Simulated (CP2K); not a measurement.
# AlP (F-43m) in CP2K: equation of state

How stiff is AlP in PBE, and what volume does it want? The cell is scaled to several volumes.

Everything below comes from runs of CP2K 2026.2. Logs are shortened: lines on timing, memory, paths and dates and some standing lists are left out, and cuts for length are marked.

### Step 1. The crystal as given

Symmetry: F-43m, No. 216, cubic system. The conventional cell has a = 5.451 Å, b = 5.451 Å, c = 5.451 Å, α = 90.00°, β = 90.00°, γ = 90.00°. P (site symmetry -43m) is surrounded by 4 Al at 2.36 Å. Around Al (site symmetry -43m) lie 4 P at 2.36 Å.

### Step 2. Single point, PBE, 20.25 Å³/atom

Contents of alp_eos.inp:

```
&GLOBAL
  PROJECT alp_eos
  RUN_TYPE ENERGY_FORCE
  PRINT_LEVEL LOW
&END GLOBAL
&FORCE_EVAL
  METHOD QS
  STRESS_TENSOR ANALYTICAL
  &DFT
    BASIS_SET_FILE_NAME BASIS_MOLOPT_UZH
    POTENTIAL_FILE_NAME POTENTIAL_UZH
    &MGRID
      CUTOFF 450
      REL_CUTOFF 60
      NGRIDS 4
    &END MGRID
    &QS
      METHOD GPW
      EPS_DEFAULT 1.0E-10
    &END QS
    &KPOINTS
      SCHEME MONKHORST-PACK 8 8 8
      GAMMA_CENTERED T
      SYMMETRY T
      SYMMETRY_BACKEND SPGLIB
    &END KPOINTS
    &SCF
      SCF_GUESS ATOMIC
      EPS_SCF 1.0E-6
      MAX_SCF 100
      ADDED_MOS 10
      CHOLESKY OFF
      EPS_EIGVAL 1.0E-7
      &DIAGONALIZATION ON
        ALGORITHM STANDARD
      &END DIAGONALIZATION
      &MIXING ON
        METHOD BROYDEN_MIXING
        ALPHA 0.4
        BETA 1.5
        NBUFFER 8
      &END MIXING
      &SMEAR ON
        METHOD FERMI_DIRAC
        ELECTRONIC_TEMPERATURE [K] 580.226
      &END SMEAR
    &END SCF
    &XC
      &XC_FUNCTIONAL PBE
      &END XC_FUNCTIONAL
    &END XC
    &PRINT
      &KPOINTS ON
      &END KPOINTS
      &MULLIKEN ON
        &EACH
          QS_SCF 0
          GEO_OPT 0
          CELL_OPT 0
          MD 0
        &END EACH
        ADD_LAST NUMERIC
      &END MULLIKEN
      &MO ON
        ENERGIES T
        OCCUPATION_NUMBERS T
        &EACH
          QS_SCF 0
          GEO_OPT 0
          CELL_OPT 0
          MD 0
        &END EACH
        ADD_LAST NUMERIC
      &END MO
    &END PRINT
  &END DFT
  &SUBSYS
    &CELL
      ABC 3.8544390642 3.8544390643 3.8544390643
      ALPHA_BETA_GAMMA 60.0000000001 60.0000000007 60.0000000005
      PERIODIC XYZ
    &END CELL
    &COORD
      SCALED
      P   0.7500000000 0.7500000000 0.7500000000
      Al  0.0000000000 0.0000000000 0.0000000000
    &END COORD
    &KIND P
      BASIS_SET TZVP-MOLOPT-PBE-GTH-q5
      POTENTIAL GTH-PBE-q5
    &END KIND
    &KIND Al
      BASIS_SET TZVP-MOLOPT-PBE-GTH-q3
      POTENTIAL GTH-PBE-q3
    &END KIND
    &PRINT
      &ATOMIC_COORDINATES ON
      &END ATOMIC_COORDINATES
      &CELL ON
      &END CELL
      &SYMMETRY ON
      &END SYMMETRY
    &END PRINT
  &END SUBSYS
  &PRINT
    &FORCES ON
    &END FORCES
    &STRESS_TENSOR ON
    &END STRESS_TENSOR
  &END PRINT
&END FORCE_EVAL
```

Potentials or basis: POTENTIAL_UZH P GTH-PBE-q5, Al GTH-PBE-q3; TZVP-MOLOPT-PBE-GTH basis.

Run with:

```console
$ OMP_NUM_THREADS=1 cp2k.psmp -i alp_eos.inp -o alp_eos.out
```

alp_eos.out:

```text

 CP2K| version string:                                       CP2K version 2026.2
 CP2K| Input file name                                               alp_eos.inp

 GLOBAL| Force Environment number                                              1
 GLOBAL| Basis set file name                                    BASIS_MOLOPT_UZH
 GLOBAL| Potential file name                                       POTENTIAL_UZH
 GLOBAL| MM Potential file name                                     MM_POTENTIAL
 GLOBAL| Coordinate file name                                      __STD_INPUT__
 GLOBAL| Method name                                                        CP2K
 GLOBAL| Project name                                                    alp_eos
 GLOBAL| Run type                                                   ENERGY_FORCE
 GLOBAL| FFT library                                                       FFTW3
 GLOBAL| Diagonalization library                                       ScaLAPACK
 GLOBAL| Cholesky decomposition library                                ScaLAPACK
 GLOBAL| DGEMM library                                                      BLAS
 GLOBAL| Direct generalized diagonalization requested                          F
 GLOBAL| Matrix multiplication library                                 ScaLAPACK
 GLOBAL| Global print level                                                  LOW
 GLOBAL| Total number of message passing processes                             1
 GLOBAL| Number of threads for this process                                    1
 GLOBAL| CPU model name                                                  UNKNOWN

 CELL| Volume [angstrom^3]:                                            40.491937
 CELL| Vector a [angstrom]:       3.854     0.000     0.000   |a| =     3.854439
 CELL| Vector b [angstrom]:       1.927     3.338     0.000   |b| =     3.854439
 CELL| Vector c [angstrom]:       1.927     1.113     3.147   |c| =     3.854439
 CELL| Angle (b,c), alpha [degree]:                                    60.000000
 CELL| Angle (a,c), beta  [degree]:                                    60.000000
 CELL| Angle (a,b), gamma [degree]:                                    60.000000
 CELL| Numerically orthorhombic:                                              NO
 CELL| Periodicity                                                           XYZ

 CELL_REF| Volume [angstrom^3]:                                        40.491937
 CELL_REF| Vector a [angstrom     3.854     0.000     0.000   |a| =     3.854439
 CELL_REF| Vector b [angstrom     1.927     3.338     0.000   |b| =     3.854439
 CELL_REF| Vector c [angstrom     1.927     1.113     3.147   |c| =     3.854439
 CELL_REF| Angle (b,c), alpha [degree]:                                60.000000
 CELL_REF| Angle (a,c), beta  [degree]:                                60.000000
 CELL_REF| Angle (a,b), gamma [degree]:                                60.000000
 CELL_REF| Numerically orthorhombic:                                          NO
 CELL_REF| Periodicity                                                       XYZ

 GENERATE|  Preliminary Number of Bonds generated:                             0
 GENERATE|  Achieved consistency in connectivity generation.
[... 134 lines left out ...]

  Overlap energy of the core charge distribution:               0.00000000001045
  Self energy of the core charge distribution:                -22.03780309675867
  Core Hamiltonian energy:                                      4.75735636478398
  Hartree energy:                                              11.07928179620819
  Exchange-correlation energy:                                 -2.50644231774087
  Electronic entropic energy:                                  -0.00000000007111
  Fermi energy:                                                 0.18249776311841

  Total energy:                                                -8.70760725356804
  Total energy (extrapolated to T->0):                         -8.70760725353248

 MO| EIGENVALUES AND OCCUPATION NUMBERS FOR K POINT 1
 MO|
 MO|  Index      Eigenvalue [a.u.]        Eigenvalue [eV]             Occupation
 MO|      1              -0.223966              -6.094431               2.000000
 MO|      2              -0.026129              -0.710995               2.000000
 MO|      3               0.126984               3.455404               2.000000
 MO|      4               0.126984               3.455407               2.000000
 MO|      5               0.263066               7.158398               0.000000
 MO|      6               0.344769               9.381635               0.000000
 MO|      7               0.344770               9.381665               0.000000
 MO|      8               0.479468              13.046977               0.000000
 MO|      9               0.577960              15.727081               0.000000
 MO|     10               0.577960              15.727085               0.000000
 MO|     11               0.663558              18.056327               0.000000
 MO|     12               0.773094              21.036962               0.000000
 MO|     13               0.773094              21.036970               0.000000
[... 259 lines left out ...]
 MO|      4               0.104178               2.834830               2.000000
 MO|      5               0.302329               8.226786               0.000000
 MO|      6               0.338927               9.222665               0.000000
 MO|      7               0.391480              10.652701               0.000000
 MO|      8               0.426769              11.612971               0.000000
 MO|      9               0.548311              14.920304               0.000000
 MO|     10               0.611858              16.649515               0.000000
 MO|     11               0.703776              19.150711               0.000000
 MO|     12               0.751643              20.453257               0.000000
 MO|     13               0.827824              22.526224               0.000000
 MO|     14               0.864973              23.537107               0.000000
 MO| Sum:                                                               8.000000
 MO| E(Fermi):            0.182498 a.u.          4.966017 eV
 MO| Band gap:            0.198151 a.u.          5.391956 eV

 [... the levels of further k-points ...]

 !-----------------------------------------------------------------------------!
                     Mulliken Population Analysis

 #  Atom  Element  Kind  Atomic population                           Net charge
       1     P        1          5.571441                             -0.571441
       2     Al       2          2.428559                              0.571441
 # Total charge                              8.000000                 -0.000000

 !-----------------------------------------------------------------------------!

 ENERGY| Total FORCE_EVAL ( QS ) energy [hartree]             -8.707607586657222

 FORCES| Atomic forces [hartree/bohr]
 FORCES|   Atom     x               y               z               |f|
 FORCES|      1 -1.39586511E-09  4.26851209E-08  9.18754364E-08   1.01316651E-07
 FORCES|      2  7.42030409E-10 -4.30625954E-08 -9.21423728E-08   1.01711133E-07
 FORCES| Sum    -6.53834705E-10 -3.77474441E-10 -2.66936352E-10
 FORCES| Total atomic force                                       8.00775744E-10

 STRESS| Analytical stress tensor [bar]
 STRESS|                        x                   y                   z
 STRESS|      x        2.77643606875E+04   1.39047213835E-02   1.22371738673E-02
 STRESS|      y        1.39047213835E-02   2.77643993936E+04  -1.99660996916E-01
 STRESS|      z        1.22371738673E-02  -1.99660996916E-01   2.77650535898E+04
 STRESS| 1/3 Trace                                             2.77646045569E+04
 STRESS| Determinant                                           2.14029913943E+13

 STRESS| Eigenvectors and eigenvalues of the analytical stress tensor [bar]
 STRESS|                        1                   2                   3
 STRESS| Eigenvalues   2.77643331256E+04   2.77643707475E+04   2.77651097977E+04
 STRESS|      x           0.519279680936      0.854537273858      0.010707966857
 STRESS|      y          -0.821253717442      0.502441947546     -0.270359799035
 STRESS|      z          -0.236412657350      0.131598392593      0.962699807059
```

It took 29 s on 1 thread of Arm Neoverse V1, shared host; peak memory 0.27 GiB.

What came out:

```yaml
Free_energy: -236.9461 eV
Pressure: 2.8 GPa
Band_gap_on_the_k_mesh: 1.64 eV, indirect (least direct gap 3.35 eV)
Mulliken_charges: P -0.57; Al +0.57 e
```

Caveat: Mulliken charges move with the basis; the basis of atomic orbitals isn't converged, which shifts pressures, moduli and gaps.

### Step 3. Single point, PBE, 19.84 Å³/atom (volume scaled by 0.98)

Edit alp_eos.inp of step 2 so:

```diff
@@ -11,2 +11,3 @@
     POTENTIAL_FILE_NAME POTENTIAL_UZH
+    WFN_RESTART_FILE_NAME previous-RESTART.kp
     &MGRID
@@ -27,3 +28,3 @@
     &SCF
-      SCF_GUESS ATOMIC
+      SCF_GUESS RESTART
       EPS_SCF 1.0E-6
@@ -78,4 +79,4 @@
     &CELL
-      ABC 3.8544390642 3.8544390643 3.8544390643
-      ALPHA_BETA_GAMMA 60.0000000001 60.0000000007 60.0000000005
+      ABC 3.8285695662 3.8285695662 3.8285695663
+      ALPHA_BETA_GAMMA 59.9999999995 60.0000000006 60.0000000001
       PERIODIC XYZ
```

Potentials or basis: POTENTIAL_UZH P GTH-PBE-q5, Al GTH-PBE-q3; TZVP-MOLOPT-PBE-GTH basis.

Run with:

```console
$ OMP_NUM_THREADS=1 cp2k.psmp -i alp_eos.inp -o alp_eos.out
```

Run time: 23 s. Hardware: 1 thread of Arm Neoverse V1, shared host; peak memory 0.27 GiB.

The run converged. Its results:

* Free energy: -236.9272 eV
* Pressure: 4.7 GPa
* Band gap on the k mesh: 1.60 eV, indirect (least direct gap 3.52 eV)
* Mulliken charges: P -0.57; Al +0.57 e

Caveat: Mulliken charges move with the basis; the basis of atomic orbitals isn't converged, which shifts pressures, moduli and gaps.

### Step 4. Single point, PBE, 20.65 Å³/atom (volume scaled by 1.02)

Edit alp_eos.inp of step 3 so:

```diff
@@ -79,4 +79,4 @@
     &CELL
-      ABC 3.8285695662 3.8285695662 3.8285695663
-      ALPHA_BETA_GAMMA 59.9999999995 60.0000000006 60.0000000001
+      ABC 3.8799658946 3.8799658947 3.8799658947
+      ALPHA_BETA_GAMMA 60.0000000005 60.0000000011 60.0000000004
       PERIODIC XYZ
```

Run with:

```console
$ OMP_NUM_THREADS=1 cp2k.psmp -i alp_eos.inp -o alp_eos.out
```

Wall time 21 s (1 thread of Arm Neoverse V1, shared host); peak memory 0.27 GiB.

It converged, with:

* Free energy: -236.9556 eV
* Pressure: 1.0 GPa
* Band gap on the k mesh: 1.68 eV, indirect (least direct gap 3.18 eV)
* Mulliken charges: P -0.57; Al +0.57 e

Caveat: Mulliken charges move with the basis; the basis of atomic orbitals isn't converged, which shifts pressures, moduli and gaps.

### Step 5. Single point, PBE, 19.44 Å³/atom (volume scaled by 0.96)

Edit alp_eos.inp of step 4 so:

```diff
@@ -79,4 +79,4 @@
     &CELL
-      ABC 3.8799658946 3.8799658947 3.8799658947
-      ALPHA_BETA_GAMMA 60.0000000005 60.0000000011 60.0000000004
+      ABC 3.8023456640 3.8023456640 3.8023456641
+      ALPHA_BETA_GAMMA 59.9999999994 60.0000000004 60.0000000000
       PERIODIC XYZ
```

Run with:

```console
$ OMP_NUM_THREADS=1 cp2k.psmp -i alp_eos.inp -o alp_eos.out
```

Wall time 23 s (1 thread of Arm Neoverse V1, shared host); peak memory 0.27 GiB.

It converged, with:

* Free energy: -236.8980 eV
* Pressure: 6.9 GPa
* Band gap on the k mesh: 1.55 eV, indirect (least direct gap 3.70 eV)
* Mulliken charges: P -0.57; Al +0.57 e

Caveat: Mulliken charges move with the basis; the basis of atomic orbitals isn't converged, which shifts pressures, moduli and gaps.

### Step 6. Single point, PBE, 21.06 Å³/atom (volume scaled by 1.04)

Edit alp_eos.inp of step 5 so:

```diff
@@ -79,4 +79,4 @@
     &CELL
-      ABC 3.8023456640 3.8023456640 3.8023456641
-      ALPHA_BETA_GAMMA 59.9999999994 60.0000000004 60.0000000000
+      ABC 3.9051611843 3.9051611844 3.9051611845
+      ALPHA_BETA_GAMMA 59.9999999996 60.0000000006 60.0000000003
       PERIODIC XYZ
```

Potentials or basis: POTENTIAL_UZH P GTH-PBE-q5, Al GTH-PBE-q3; TZVP-MOLOPT-PBE-GTH basis.

Run with:

```console
$ OMP_NUM_THREADS=1 cp2k.psmp -i alp_eos.inp -o alp_eos.out
```

Run time: 20 s. Hardware: 1 thread of Arm Neoverse V1, shared host; peak memory 0.27 GiB.

It converged, with:

```
Free energy            : -236.9566 eV
Pressure               : -0.6 GPa
Band gap on the k mesh : 1.72 eV, indirect (least direct gap 3.01 eV)
Mulliken charges       : P -0.57; Al +0.57 e
```

Caveat: Mulliken charges move with the basis; the basis of atomic orbitals isn't converged, which shifts pressures, moduli and gaps.

(Continued in part 2 of 2.)
